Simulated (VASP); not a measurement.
# SnS (Fm-3m) in VASP: settings compared, part 2 of 2

VASP 6.6.1. Earlier steps stand in the parts before.

## 3. Core levels, revPBE+D3(BJ), spin-orbit coupling, no magnetisation

INCAR

```
PREC = Accurate
ENCUT = 520
EDIFF = 1E-7
ISMEAR = -5
SIGMA = 0.05
LREAL = False
LASPH = True
NELM = 60
ALGO = Fast
ISIF = 2
LWAVE = False
LCHARG = False
MAGMOM = 0 0 0 0 0 0
LORBIT = 11
LSORBIT = True
GGA_COMPAT = False
GGA = RE
IVDW = 12
ICORELEVEL = 1
```

KPOINTS

```
Automatic mesh
0
Gamma
  6 6 6
```

POSCAR

```
SnS
1.0
    0.0000000000      2.9000000000      2.9000000000
    2.9000000000      0.0000000000      2.9000000000
    2.9000000000      2.9000000000      0.0000000000
Sn S
1 1
Direct
    0.5000000000      0.5000000000      0.5000000000
    0.0000000000      0.0000000000      0.0000000000
```

Potentials or basis: VASP PAW PBE potentials, release 64 (Sn_d, S).

Started as:

```console
cat potpaw_PBE.64/Sn_d/POTCAR potpaw_PBE.64/S/POTCAR > POTCAR
mpirun -np 1 vasp_ncl > vasp.out
```

OUTCAR:

```text
PREC = Accurate
   ENCUT = 520
   EDIFF = 1E-7
   ISMEAR = -5
   LREAL = False
   LASPH = True
   NELM = 60
   ISIF = 2
   LORBIT = 11
   LSORBIT = True
   GGA = RE
   IVDW = 12
 IVDW          = 12

 ion  position               nearest neighbor table
   1  0.500  0.500  0.500-   2 2.90   2 2.90   2 2.90   2 2.90   2 2.90   2 2.90
   2  0.000  0.000  0.000-   1 2.90   1 2.90   1 2.90   1 2.90   1 2.90   1 2.90

  LATTYP: Found a face centered cubic cell.
 ALAT       =     5.8000000000

  Lattice vectors:

 A1 = (   0.0000000000,   2.9000000000,   2.9000000000)
 A2 = (   2.9000000000,   0.0000000000,   2.9000000000)
[... 557 lines left out ...]
     0.0000000     0.0000000     0.0000000     0.0000000     0.0000000
     0.0000000     0.0000000     0.0000000     0.0000000     0.0000000
 l=   3
     0.0000000     0.0000000     0.0000000     0.0000000     0.0000000     0.0000000     0.0000000
     0.0000000     0.0000000     0.0000000     0.0000000     0.0000000     0.0000000     0.0000000
     0.0000000     0.0000000     0.0000000     0.0000000     0.0000000     0.0000000     0.0000000
     0.0000000     0.0000000     0.0000000     0.0000000     0.0000000     0.0000000     0.0000000
     0.0000000     0.0000000     0.0000000     0.0000000     0.0000000     0.0000000     0.0000000
     0.0000000     0.0000000     0.0000000     0.0000000     0.0000000     0.0000000     0.0000000
     0.0000000     0.0000000     0.0000000     0.0000000     0.0000000     0.0000000     0.0000000

 total charge

# of ion       s       p       d       tot
------------------------------------------
    1        1.404   0.639   9.997  12.039
    2        1.366   2.311   0.000   3.676
--------------------------------------------------
tot          2.769   2.949   9.997  15.716

 magnetization (x)

# of ion       s       p       d       tot
------------------------------------------
    1        0.000   0.000   0.000   0.000
    2       -0.000   0.000   0.000   0.000
--------------------------------------------------
tot          0.000   0.000   0.000   0.000

 magnetization (y)

# of ion       s       p       d       tot
------------------------------------------
    1        0.000   0.000   0.000   0.000
    2       -0.000  -0.000   0.000  -0.000
--------------------------------------------------
tot         -0.000  -0.000   0.000  -0.000

 magnetization (z)

# of ion       s       p       d       tot
------------------------------------------
    1        0.000   0.000   0.000   0.000
    2       -0.000   0.000   0.000   0.000
--------------------------------------------------
tot         -0.000   0.000   0.000   0.000
```

OSZICAR:

```text
N       E                     dE             d eps       ncg     rms          rms(c)
DAV:   1     0.183601321227E+03    0.18360E+03   -0.96682E+03   904   0.188E+03
DAV:   2     0.178138466861E+02   -0.16579E+03   -0.16121E+03   896   0.496E+02
DAV:   3    -0.715679622960E+01   -0.24971E+02   -0.24286E+02  1072   0.157E+02
DAV:   4    -0.849629457128E+01   -0.13395E+01   -0.13277E+01  1024   0.359E+01
DAV:   5    -0.853589145155E+01   -0.39597E-01   -0.39571E-01  1204   0.671E+00    0.637E+00
RMM:   6    -0.821363592456E+01    0.32226E+00   -0.48981E-01  1078   0.424E+00    0.415E+00
RMM:   7    -0.821833880549E+01   -0.47029E-02   -0.13634E-01  1089   0.212E+00    0.217E+00
RMM:   8    -0.822076936372E+01   -0.24306E-02   -0.13741E-02  1154   0.146E+00    0.568E-01
RMM:   9    -0.822073496932E+01    0.34394E-04   -0.46546E-03  1380   0.564E-01    0.214E-01
RMM:  10    -0.822081079414E+01   -0.75825E-04   -0.12185E-03  1300   0.296E-01    0.652E-02
RMM:  11    -0.822093013417E+01   -0.11934E-03   -0.30274E-04  1222   0.160E-01    0.751E-02
RMM:  12    -0.822093923099E+01   -0.90968E-05   -0.85309E-05  1350   0.780E-02    0.275E-02
RMM:  13    -0.822094081169E+01   -0.15807E-05   -0.13678E-05  1511   0.310E-02    0.231E-02
RMM:  14    -0.822094100748E+01   -0.19579E-06   -0.16742E-06  1267   0.106E-02    0.670E-03
RMM:  15    -0.822094089102E+01    0.11645E-06   -0.45132E-07  1054   0.698E-03    0.372E-03
RMM:  16    -0.822094088139E+01    0.96347E-08   -0.14611E-07   828   0.352E-03
   1 F= -.95011379E+01 E0= -.95011379E+01  d E =0.000000E+00  mag=    -0.0000    -0.0000    -0.0000
```

stdout:

```text
POSCAR found type information on POSCAR SnS
 POSCAR found :  2 types and       2 ions
 scaLAPACK will be used
 -----------------------------------------------------------------------------
|                                                                             |
|                                                                             |
|     You enforced a specific xc type in the INCAR file but a different       |
|     I HOPE YOU KNOW WHAT YOU ARE DOING!                                     |
|                                                                             |
 -----------------------------------------------------------------------------

 LDA part: xc-table for (Slater+PW92), standard interpolation
 POSCAR, INCAR and KPOINTS ok, starting setup
 FFT: planning ... GRIDC
 FFT: planning ... GRID_SOFT
 FFT: planning ... GRID
 WAVECAR not read
 entering main loop
```

Wall time 58 s (1 thread of Intel Xeon Platinum 8488C (Sapphire Rapids), shared host); peak memory 0.32 GiB.

Results:

```
Free energy                                           : -9.5011 eV
Pressure                                              : -2.2 GPa
Valence electrons inside the program's atomic spheres : Sn 12.04; S 3.68
Dispersion energy per atom                            : -0.640 eV
```

Core levels (eV, on the scale of the bands):
| atom | levels |
| --- | --- |
| 1 Sn | 1s -28996.3, 2s -4367.8, 2p -3919.4, 3s -834.1, 3p -687.6, 3d -462.3, 4s -123.0, 4p -78.8 |
| 2 S | 1s -2393.3, 2s -199.3, 2p -144.1 |

Caveat: the PAW data sets were made with another functional, which shifts forces and pressure a little.

## 4. The reference run

An earlier run on the cell as given: functional PBEsol; potentials or basis VASP PAW PBE potentials, release 64 (Sn_d, S); cutoff 520 eV; k mesh 8 × 8 × 8; occupations fermi-dirac, width 0.05 eV; no spin polarisation.

* Pressure: -1.8 GPa
* Band gap on the k mesh: 0.67 eV, indirect (least direct gap 0.72 eV)

## 5. Overview

| task | level | potentials or basis | spin | k mesh | cutoff (eV) | smearing | cutoff of the response function | frequency points | empty bands | GW scheme | GW iterations | mesh quality | pressure (GPa) |
| --- | --- | --- | --- | --- | --- | --- | --- | --- | --- | --- | --- | --- | --- |
| QSGW0 quasiparticle levels | PBEsol | VASP PAW PBE potentials, release 64 (Sn_d_GW, S_GW) | off | 4 × 4 × 4 | 450 | gaussian 0.01 eV | 100 | 64 | 64 | QSGW0 | 4 | coarse | - |
| core levels | revPBE+D3(BJ) | VASP PAW PBE potentials, release 64 (Sn_d, S) | SOC, no magnetisation | 6 × 6 × 6 | 520 | tetrahedron | - | - | - | - | - | not flagged | -2.2 |
| single point | PBEsol | VASP PAW PBE potentials, release 64 (Sn_d, S) | off | 8 × 8 × 8 | 520 | fermi-dirac 0.05 eV | - | - | - | - | - | not flagged | -1.8 |

Alike in all rows: cell as given.

Caveats: some runs use coarse meshes; the PAW data sets were made with another functional, which shifts forces and pressure a little; spin-orbit coupling is left out, which moves the levels of the heavy elements (some runs); bands, screening cutoff and mesh are small and nothing is extrapolated, so the quasiparticle values aren't converged (some runs).

Absolute energies hang on the potentials; compare differences alone.
